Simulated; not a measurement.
**MnO: the effect of functional**

Crystal: MnO.

```
CELL_PARAMETERS angstrom
0.00000 2.17851 2.17851
2.17851 0.00000 2.17851
2.17851 2.17851 0.00000
ATOMIC_POSITIONS crystal
Mn 0.00000 0.00000 0.00000
O 0.50000 0.50000 0.50000
```

The cell is a database's computed one.

The cell isn't the ideal one: volume scaled by 0.94.

Alike in all runs:

| Item | Value |
| --- | --- |
| Program | unnamed code |
| Task | single point |
| Potentials or basis | all-electron LAPW, scalar-relativistic |
| Basis error allowed | 0.001 eV/atom |
| k mesh | 10 × 10 × 10 |
| Occupations | fermi-dirac, width 0.05 eV |
| Spin | collinear spin, ferromagnetic start |
| Starting moments | [4.0, 0.0] μB |

```tsv
functional	cutoff	pressure (GPa)	moment (μB)
LDA	338 eV (chosen from the basis error)	-12.4	4.36
PBEsol	339 eV (chosen from the basis error)	?	?
r2SCAN	339 eV (chosen from the basis error)	11.1	4.97
```

Q: What does the run with functional PBEsol give?

A: Pressure -2.1 GPa; moment 4.53 μB.

Caveats: a cell with one magnetic atom can't hold antiferromagnetic order, which such compounds often take.

Runs at the PBE level aren't shown here.

Wall times with 2 atoms in the input: PBEsol single point, 8.3 s on 2 threads of Arm Neoverse V2; LDA single point, 17 s on 2 threads of Arm Neoverse N1; r2SCAN single point, 32 s on 2 threads of Arm Neoverse N1. The times give a sense of scale, and aren't a controlled comparison. The hosts were shared with other jobs. The program was a development build.
